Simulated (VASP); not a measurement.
# MnS (F-43m) in VASP: further runs, part 2 of 3

VASP 6.6.1. The steps go on from the part before.

## 4. Equation of state, PBE, collinear spin, ferromagnetic start, 14.22 Å³/atom (volume scaled by 0.94)

Contents of INCAR:

```
SYSTEM = MnS
PREC = Accurate ; ENCUT = 520
EDIFF = 1E-7 ; ISMEAR = -1
SIGMA = 0.05 ; LREAL = .False.
LASPH = .True. ; NELM = 120
ALGO = Normal ; ISIF = 2
LWAVE = .False. ; LCHARG = .False.
ISPIN = 2 ; MAGMOM = 4 0
LORBIT = 11 ; LMAXMIX = 4
GGA = PE ; NBANDS = 20
```

Contents of KPOINTS:

```
regular mesh
0
Gamma
  9 9 9
  0 0 0
```

Contents of POSCAR:

```
MnS
1.0
    0.0000000000      2.4229704058      2.4229704058
    2.4229704058      0.0000000000      2.4229704058
    2.4229704058      2.4229704058      0.0000000000
Mn S
1 1
Direct
    0.0000000000      0.0000000000      0.0000000000
    0.7500000000      0.7500000000      0.7500000000
```

Potentials or basis: VASP PAW PBE potentials, release 64 (Mn_pv, S).

Started as:

```sh
cat potpaw_PBE.64/Mn_pv/POTCAR potpaw_PBE.64/S/POTCAR > POTCAR
mpirun -np 1 vasp_std > vasp.out
```

OUTCAR:

```text
SYSTEM = MnS
   PREC = Accurate
   ENCUT = 520
   EDIFF = 1E-7
   ISMEAR = -1
   LREAL = .False.
   LASPH = .True.
   NELM = 120
   ISIF = 2
   ISPIN = 2
   LORBIT = 11
   GGA = PE

 Found     35 irreducible k-points:

 Following reciprocal coordinates:
            Coordinates               Weight
  0.000000  0.000000  0.000000      1.000000
  0.111111  0.000000  0.000000      8.000000
  0.222222  0.000000  0.000000      8.000000
  0.333333  0.000000  0.000000      8.000000
  0.444444  0.000000  0.000000      8.000000
  0.111111  0.111111  0.000000      6.000000
   k-points           NKPTS =     35   k-points in BZ     NKDIM =     35   number of bands    NBANDS=     20
   number of dos      NEDOS =    301   number of ions     NIONS =      2
   total plane-waves  NPLWV =  21952
   dimension x,y,z NGX =    28 NGY =   28 NGZ =   28
   dimension x,y,z NGXF=    56 NGYF=   56 NGZF=   56
   ions per type =               1   1
   NGX,Y,Z   is equivalent  to a cutoff of  13.58, 13.58, 13.58 a.u.
   NGXF,Y,Z  is equivalent  to a cutoff of  27.17, 27.17, 27.17 a.u.
 SYSTEM =  MnS
   PREC   = accura    normal or accurate (medium, high low for compatibility)
   ISTART =      0    job   : 0-new  1-cont  2-samecut
   ICHARG =      2    charge: 1-file 2-atom 10-const
   ISPIN  =      2    spin polarized calculation?
   LNONCOLLINEAR =      F non collinear calculations
   LSORBIT =      F    spin-orbit coupling
   LASPH  =      T    aspherical Exc in radial PAW
   ENCUT  =  520.0 eV  38.22 Ry    6.18 a.u.   6.37  6.37  6.37*2*pi/ulx,y,z
   NELM   =    120;   NELMIN=  2; NELMDL= -5     # of ELM steps
   EDIFF  = 0.1E-06   stopping-criterion for ELM
   LREAL  =      F    real-space projection
   EDIFFG = 0.1E-05   stopping-criterion for IOM
   NSW    =      0    number of steps for IOM
   IBRION =     -1    ionic relax: 0-MD 1-quasi-New 2-CG
   NFREE  =      0    steps in history (QN), initial steepest desc. (CG)
   ISIF   =      2    stress and relaxation
   ISYM   =      2    0-nonsym 1-usesym 2-fastsym
   POTIM  = 0.5000    time-step for ionic-motion
   TEBEG  =    0.0;   TEEND  =   0.0 temperature during run
   PSTRESS=    0.0 pullay stress
   NELECT =      19.0000    total number of electrons
   NUPDOWN=      -1.0000    fix difference up-down
   EMIN   =  10.00;   EMAX   =-10.00  energy-range for DOS
   EFERMI =   0.00;   METHOD = LEGACY
   ISMEAR =    -1;   SIGMA  =   0.05  broadening in eV -4-tet -1-fermi 0-gaus
   EFERMI_NEDOS =   21; number of points for ismear=-14 and -15
   IALGO  =     38    algorithm
[... 26 lines left out ...]
  ---------------------------------------------------
  free energy    TOTEN  =       -13.58680221 eV

  energy without entropy =      -13.56734172  energy(sigma->0) =      -13.57707197

 E-fermi :   8.1516     XC(G=0): -11.5583

 val. band max:        8.1463290279   @ k =  -0.3333   0.4444   0.2222
 cond. band min:       8.1571422709   @ k =  -0.2222   0.3333   0.1111
 fundamental gap:      0.0108132430
 Fermi energy:         8.1516487854

 spin component 1

 k-point     1 :       0.0000    0.0000    0.0000
  band No.  band energies     occupation
      1     -39.5923      1.00000
      2     -39.5923      1.00000
      3     -39.5923      1.00000
      4      -7.4795      1.00000
      5       3.2235      1.00000
      6       3.2235      1.00000
[... 127 lines left out ...]
     19      24.6371      0.00000
     20      25.5441      0.00000

 [... further k-points ...]

 spin component 2

 k-point     1 :       0.0000    0.0000    0.0000
  band No.  band energies     occupation
      1     -39.4671      1.00000
      2     -39.4671      1.00000
      3     -39.4671      1.00000
      4      -7.4730      1.00000
      5       3.2537      1.00000
      6       3.2537      1.00000
[... 127 lines left out ...]
     19      24.6470      0.00000
     20      25.5648      0.00000

 [... further k-points ...]
[... 5 lines left out ...]
  --------------------------------------------------------------------------------------
  -------------------------------------------------------------------------------------
  Total        2.3711874      2.3711874      2.3711874      0.0000000      0.0000000      0.0000000
  in kB      133.5371594    133.5371594    133.5371594      0.0000000      0.0000000      0.0000000
  external PRESSURE =     133.5371594 kB  Pullay stress =       0.0000000 kB

 VOLUME and BASIS-vectors are now :
 -----------------------------------------------------------------------------
  energy-cutoff  :      520.00
  volume of cell :       28.45
      direct lattice vectors                 reciprocal lattice vectors
     0.000000000  2.422970406  2.422970406    -0.206358278  0.206358278  0.206358278
     2.422970406  0.000000000  2.422970406     0.206358278 -0.206358278  0.206358278
     2.422970406  2.422970406  0.000000000     0.206358278  0.206358278 -0.206358278

 POSITION                                       TOTAL-FORCE (eV/Angst)
 -----------------------------------------------------------------------------------
      0.00000      0.00000      0.00000        -0.000000     -0.000000     -0.000000
      3.63446      3.63446      3.63446         0.000000      0.000000      0.000000
 -----------------------------------------------------------------------------------
    total drift:                               -0.000001     -0.000001     -0.000001

  FREE ENERGIE OF THE ION-ELECTRON SYSTEM (eV)
  ---------------------------------------------------
  free  energy   TOTEN  =       -13.5868022133 eV

  energy  without entropy=      -13.5673417217  energy(sigma->0) =      -13.57707197

 total charge

# of ion       s       p       d       tot
------------------------------------------
    1        0.378   6.349   5.443  12.170
    2        1.326   2.454   0.000   3.780
--------------------------------------------------
tot          1.704   8.803   5.443  15.950

 magnetization (x)

# of ion       s       p       d       tot
------------------------------------------
    1        0.005   0.003   0.121   0.128
    2       -0.001  -0.002   0.000  -0.002
--------------------------------------------------
tot          0.004   0.001   0.121   0.126
```

OSZICAR:

```text
N       E                     dE             d eps       ncg     rms          rms(c)
DAV:   1     0.163457712513E+03    0.16346E+03   -0.10161E+04  2816   0.105E+03
DAV:   2    -0.600206856092E+01   -0.16946E+03   -0.16031E+03  2908   0.301E+02
DAV:   3    -0.140708588717E+02   -0.80688E+01   -0.79638E+01  3200   0.710E+01
[... 14 lines left out ...]
DAV:  18    -0.135868005082E+02   -0.10905E-05   -0.16771E-06  3468   0.902E-03    0.496E-03
DAV:  19    -0.135868012363E+02   -0.72809E-06   -0.17680E-06  3036   0.751E-03    0.403E-03
DAV:  20    -0.135868019842E+02   -0.74788E-06   -0.72151E-06  3180   0.150E-02    0.179E-03
DAV:  21    -0.135868021745E+02   -0.19036E-06   -0.16185E-06  3132   0.676E-03    0.839E-04
DAV:  22    -0.135868022133E+02   -0.38760E-07   -0.21265E-07  1984   0.215E-03
   1 F= -.13586802E+02 E0= -.13577072E+02  d E =-.194605E-01  mag=     0.1335
```

stdout:

```text
POSCAR found type information on POSCAR MnS
 POSCAR found :  2 types and       2 ions
 scaLAPACK will be used
 LDA part: xc-table for (Slater+PW92), standard interpolation
 POSCAR, INCAR and KPOINTS ok, starting setup
 FFT: planning ... GRIDC
 FFT: planning ... GRID_SOFT
 FFT: planning ... GRID
 WAVECAR not read
 entering main loop
```

It took 51 s on 1 thread of Intel Xeon Platinum 8488C (Sapphire Rapids), shared host; peak memory 0.18 GiB.

What came out:

- Free energy: -13.5868 eV
- Pressure: 13.4 GPa
- Band gap on the k mesh: none (metal or under the smearing width)
- Net moment: 0.13 μB per cell
- Site moments: Mn +0.13; S -0.00 μB
- Valence electrons inside the program's atomic spheres: Mn 12.17; S 3.78

Caveat: the moment fell far below its start of 4 μB, so a state of higher moment may lie lower in energy; semilocal functionals often make such compounds metallic where correlation or magnetic order opens a gap, which also shifts bond lengths.

## 5. Equation of state, PBE, collinear spin, ferromagnetic start, 14.53 Å³/atom (volume scaled by 0.96)

Contents of INCAR:

```
SYSTEM = MnS
PREC = Accurate
ENCUT = 520
EDIFF = 1E-7
ISMEAR = -1
SIGMA = 0.05
LREAL = .FALSE.
LASPH = .TRUE.
NELM = 120
ALGO = Normal
ISIF = 2
LWAVE = .FALSE.
LCHARG = .FALSE.
ISPIN = 2
MAGMOM = 4 0
LORBIT = 11
LMAXMIX = 4
GGA = PE
NBANDS = 20
```

Contents of KPOINTS:

```
regular mesh
0
G
  9 9 9
  0 0 0
```

Contents of POSCAR:

```
MnS
1.0
    0.0000000000      2.4400341398      2.4400341398
    2.4400341398      0.0000000000      2.4400341398
    2.4400341398      2.4400341398      0.0000000000
Mn S
1 1
Direct
    0.0000000000      0.0000000000      0.0000000000
    0.7500000000      0.7500000000      0.7500000000
```

Started as:

```sh
cat potpaw_PBE.64/Mn_pv/POTCAR potpaw_PBE.64/S/POTCAR > POTCAR
mpirun -np 1 vasp_std > vasp.out
```

Wall time 46 s (1 thread of Intel Xeon Platinum 8488C (Sapphire Rapids), shared host); peak memory 0.18 GiB.

The run converged. Its results:

- Free energy: -13.6302 eV
- Pressure: 9.5 GPa
- Band gap on the k mesh: none (metal or under the smearing width)
- Net moment: 0.17 μB per cell
- Site moments: Mn +0.17; S -0.00 μB
- Valence electrons inside the program's atomic spheres: Mn 12.12; S 3.77

Caveat: the moment fell far below its start of 4 μB, so a state of higher moment may lie lower in energy; semilocal functionals often make such compounds metallic where correlation or magnetic order opens a gap, which also shifts bond lengths.

## 6. Equation of state, PBE, collinear spin, ferromagnetic start, 14.83 Å³/atom (volume scaled by 0.98)

INCAR is that of step 5.

KPOINTS is that of step 5.

Contents of POSCAR:

```
MnS
1.0
    0.0000000000      2.4568624933      2.4568624933
    2.4568624933      0.0000000000      2.4568624933
    2.4568624933      2.4568624933      0.0000000000
Mn S
1 1
Direct
    0.0000000000      0.0000000000      0.0000000000
    0.7500000000      0.7500000000      0.7500000000
```

Potentials or basis: VASP PAW PBE potentials, release 64 (Mn_pv, S).

Started as:

```sh
cat potpaw_PBE.64/Mn_pv/POTCAR potpaw_PBE.64/S/POTCAR > POTCAR
mpirun -np 1 vasp_std > vasp.out
```

Wall time 50 s (1 thread of Intel Xeon Platinum 8488C (Sapphire Rapids), shared host); peak memory 0.18 GiB.

The run converged. Its results:

```
Free energy                                           : -13.6599 eV
Pressure                                              : 6.1 GPa
Band gap on the k mesh                                : none (metal or under the smearing width)
Net moment                                            : 0.20 μB per cell
Site moments                                          : Mn +0.19; S -0.00 μB
Valence electrons inside the program's atomic spheres : Mn 12.07; S 3.76
```

Caveat: the moment fell far below its start of 4 μB, so a state of higher moment may lie lower in energy; semilocal functionals often make such compounds metallic where correlation or magnetic order opens a gap, which also shifts bond lengths.

## 7. Equation of state, PBE, collinear spin, ferromagnetic start, 15.44 Å³/atom (volume scaled by 1.02)

Contents of INCAR:

```
  PREC = Accurate
  ENCUT = 520
  EDIFF = 1E-7
  ISMEAR = -1
  SIGMA = 0.05
  LREAL = False
  LASPH = True
  NELM = 120
  ALGO = Normal
  ISIF = 2
  LWAVE = False
  LCHARG = False
  ISPIN = 2
  MAGMOM = 4 0
  LORBIT = 11
  LMAXMIX = 4
  GGA = PE
  NBANDS = 20
```

Contents of KPOINTS:

```
regular mesh
0
Gamma
  9 9 9
```

Contents of POSCAR:

```
MnS
1.0
    0.0000000000      2.4898444489      2.4898444489
    2.4898444489      0.0000000000      2.4898444489
    2.4898444489      2.4898444489      0.0000000000
Mn S
1 1
Direct
    0.0000000000      0.0000000000      0.0000000000
    0.7500000000      0.7500000000      0.7500000000
```

Started as:

```sh
cat potpaw_PBE.64/Mn_pv/POTCAR potpaw_PBE.64/S/POTCAR > POTCAR
mpirun -np 1 vasp_std > vasp.out
```

It took 56 s on 1 thread of Intel Xeon Platinum 8488C (Sapphire Rapids), shared host; peak memory 0.18 GiB.

Results (log left out):

| Property | Result |
| --- | --- |
| Free energy | -13.6837 eV |
| Pressure | 0.2 GPa |
| Band gap on the k mesh | none (metal or under the smearing width) |
| Net moment | 0.24 μB per cell |
| Site moments | Mn +0.23; S -0.01 μB |
| Valence electrons inside the program's atomic spheres | Mn 11.99; S 3.74 |

Caveat: the moment fell far below its start of 4 μB, so a state of higher moment may lie lower in energy; semilocal functionals often make such compounds metallic where correlation or magnetic order opens a gap, which also shifts bond lengths.

## 8. Equation of state, PBE, collinear spin, ferromagnetic start

No new run: the results of the series are fitted here.

What came out:

| Quantity | Value |
| --- | --- |
| Equilibrium volume | 15.47 Å³/atom (rough: see the caveat) |
| Bulk modulus | 133 GPa (rough) |

Energy against volume, from the lowest point:
| volume (Å³/atom) | energy (meV/atom) |
| --- | --- |
| 14.225 | 48.46 |
| 14.527 | 26.75 |
| 14.830 | 11.90 |
| 15.133 | 3.18 |
| 15.435 | 0.00 |

Caveat: the minimum lies near or beyond the end of the volumes run.

## 9. Single point, PBEsol, collinear spin, ferromagnetic start

Contents of INCAR:

```
PREC = Accurate
ENCUT = 520
EDIFF = 1E-7
ISMEAR = -1
SIGMA = 0.05
LREAL = F
LASPH = T
NELM = 150
ALGO = Normal
ISIF = 2
LWAVE = F
LCHARG = F
ISPIN = 2
MAGMOM = 4 0
LORBIT = 11
LMAXMIX = 4
GGA = PS
NBANDS = 20
```

KPOINTS is that of step 7.

Contents of POSCAR:

```
MnS
1.0
    0.0000000000      2.4734634191      2.4734634191
    2.4734634191      0.0000000000      2.4734634191
    2.4734634191      2.4734634191      0.0000000000
Mn S
1 1
Direct
    0.0000000000      0.0000000000      0.0000000000
    0.7500000000      0.7500000000      0.7500000000
```

Potentials or basis: VASP PAW PBE potentials, release 64 (Mn_pv, S).

Started as:

```sh
cat potpaw_PBE.64/Mn_pv/POTCAR potpaw_PBE.64/S/POTCAR > POTCAR
mpirun -np 1 vasp_std > vasp.out
```

OUTCAR:

```text
PREC = Accurate
   ENCUT = 520
   EDIFF = 1E-7
   ISMEAR = -1
   LREAL = F
   LASPH = T
   NELM = 150
   ISIF = 2
   ISPIN = 2
   LORBIT = 11
   GGA = PS

 ion  position               nearest neighbor table
   1  0.000  0.000  0.000-   2 2.14   2 2.14   2 2.14   2 2.14
   2  0.750  0.750  0.750-   1 2.14   1 2.14   1 2.14   1 2.14

  LATTYP: Found a face centered cubic cell.
 ALAT       =     4.9469268382

  Lattice vectors:

 A1 = (   0.0000000000,   2.4734634191,   2.4734634191)
 A2 = (   2.4734634191,   0.0000000000,   2.4734634191)
 A3 = (   2.4734634191,   2.4734634191,   0.0000000000)
[... 1317 lines left out ...]
  external PRESSURE =     -27.8212698 kB  Pullay stress =       0.0000000 kB

 VOLUME and BASIS-vectors are now :
 -----------------------------------------------------------------------------
  energy-cutoff  :      520.00
  volume of cell :       30.27
      direct lattice vectors                 reciprocal lattice vectors
     0.000000000  2.473463419  2.473463419    -0.202145702  0.202145702  0.202145702
     2.473463419  0.000000000  2.473463419     0.202145702 -0.202145702  0.202145702
     2.473463419  2.473463419  0.000000000     0.202145702  0.202145702 -0.202145702

 POSITION                                       TOTAL-FORCE (eV/Angst)
 -----------------------------------------------------------------------------------
      0.00000      0.00000      0.00000         0.000000      0.000000      0.000000
      3.71020      3.71020      3.71020        -0.000000     -0.000000     -0.000000
 -----------------------------------------------------------------------------------
    total drift:                               -0.000001     -0.000001     -0.000001

  FREE ENERGIE OF THE ION-ELECTRON SYSTEM (eV)
  ---------------------------------------------------
  free  energy   TOTEN  =       -14.7741465330 eV

  energy  without entropy=      -14.7540329428  energy(sigma->0) =      -14.76408974

 total charge

# of ion       s       p       d       tot
------------------------------------------
    1        0.356   6.316   5.370  12.043
    2        1.315   2.402   0.000   3.717
--------------------------------------------------
tot          1.672   8.718   5.370  15.760

 magnetization (x)

# of ion       s       p       d       tot
------------------------------------------
    1        0.007   0.004   0.214   0.225
    2       -0.001  -0.005   0.000  -0.006
--------------------------------------------------
tot          0.006  -0.002   0.214   0.219
```

OSZICAR:

```text
N       E                     dE             d eps       ncg     rms          rms(c)
DAV:   1     0.159741992542E+03    0.15974E+03   -0.10252E+04  2800   0.102E+03
DAV:   2    -0.763124724528E+01   -0.16737E+03   -0.15865E+03  2904   0.297E+02
DAV:   3    -0.155925182868E+02   -0.79613E+01   -0.78544E+01  3252   0.703E+01
[... 13 lines left out ...]
DAV:  17    -0.147741423126E+02   -0.11215E-04   -0.13296E-05  3216   0.267E-02    0.158E-02
DAV:  18    -0.147741442809E+02   -0.19683E-05   -0.33732E-06  3164   0.108E-02    0.114E-02
DAV:  19    -0.147741462599E+02   -0.19791E-05   -0.12654E-05  3196   0.201E-02    0.532E-03
DAV:  20    -0.147741464318E+02   -0.17188E-06   -0.58069E-07  2988   0.455E-03    0.281E-03
DAV:  21    -0.147741465341E+02   -0.10223E-06   -0.21789E-07  1600   0.390E-03    0.850E-04
DAV:  22    -0.147741465330E+02    0.10486E-08   -0.21454E-08  1540   0.120E-03
   1 F= -.14774147E+02 E0= -.14764090E+02  d E =-.201136E-01  mag=     0.2323
```

stdout:

```text
POSCAR found type information on POSCAR MnS
 POSCAR found :  2 types and       2 ions
 scaLAPACK will be used
 -----------------------------------------------------------------------------
|                                                                             |
|                                                                             |
|     You enforced a specific xc type in the INCAR file but a different       |
|     I HOPE YOU KNOW WHAT YOU ARE DOING!                                     |
|                                                                             |
 -----------------------------------------------------------------------------

 LDA part: xc-table for (Slater+PW92), standard interpolation
 POSCAR, INCAR and KPOINTS ok, starting setup
 FFT: planning ... GRIDC
 FFT: planning ... GRID_SOFT
 FFT: planning ... GRID
 WAVECAR not read
 entering main loop
```

It took 41 s on 1 thread of Intel Xeon Platinum 8559C (Emerald Rapids), shared host; peak memory 0.18 GiB.

What came out:

- Free energy: -14.7741 eV
- Pressure: -2.8 GPa
- Band gap on the k mesh: none (metal or under the smearing width)
- Net moment: 0.23 μB per cell
- Site moments: Mn +0.23; S -0.01 μB
- Valence electrons inside the program's atomic spheres: Mn 12.04; S 3.72

Levels at points of the mesh, in eV from the Fermi level:
Spin up:
```tsv
k point	band 7	band 8	band 9	band 10	band 11	band 12	band 13	band 14
(0.00, 0.00, 0.00)	-4.72	-0.87	-0.87	3.66	3.66	3.66	3.69	7.88
```
Spin down:
```
           k point  band 5  band 6  band 7  band 8  band 9  band 10  band 11  band 12  band 13  band 14
(0.00, 0.00, 0.00)   -4.67   -4.67   -4.67   -0.62   -0.62     3.71     3.75     3.75     3.75     7.93
```

Caveat: the PAW data sets were made with another functional, which shifts forces and pressure a little; the moment fell far below its start of 4 μB, so a state of higher moment may lie lower in energy; semilocal functionals often make such compounds metallic where correlation or magnetic order opens a gap, which also shifts bond lengths.

## 10. Equation of state, PBEsol, collinear spin, ferromagnetic start, 14.22 Å³/atom (volume scaled by 0.94)

INCAR is that of step 9.

KPOINTS is that of step 9.

Contents of POSCAR:

```
MnS
1.0
    0.0000000000      2.4229704058      2.4229704058
    2.4229704058      0.0000000000      2.4229704058
    2.4229704058      2.4229704058      0.0000000000
Mn S
1 1
Direct
    0.0000000000      0.0000000000      0.0000000000
    0.7500000000      0.7500000000      0.7500000000
```

Started as:

```sh
cat potpaw_PBE.64/Mn_pv/POTCAR potpaw_PBE.64/S/POTCAR > POTCAR
mpirun -np 1 vasp_std > vasp.out
```

Run time: 46 s. Hardware: 1 thread of Intel Xeon Platinum 8559C (Emerald Rapids), shared host; peak memory 0.19 GiB.

The run converged. Its results:

```
Free energy                                           : -14.7525 eV
Pressure                                              : 7.0 GPa
Band gap on the k mesh                                : none (metal or under the smearing width)
Net moment                                            : 0.13 μB per cell
Site moments                                          : Mn +0.13; S -0.00 μB
Valence electrons inside the program's atomic spheres : Mn 12.18; S 3.75
```

Caveat: the PAW data sets were made with another functional, which shifts forces and pressure a little; the moment fell far below its start of 4 μB, so a state of higher moment may lie lower in energy; semilocal functionals often make such compounds metallic where correlation or magnetic order opens a gap, which also shifts bond lengths.

[end of part 2 of 3]
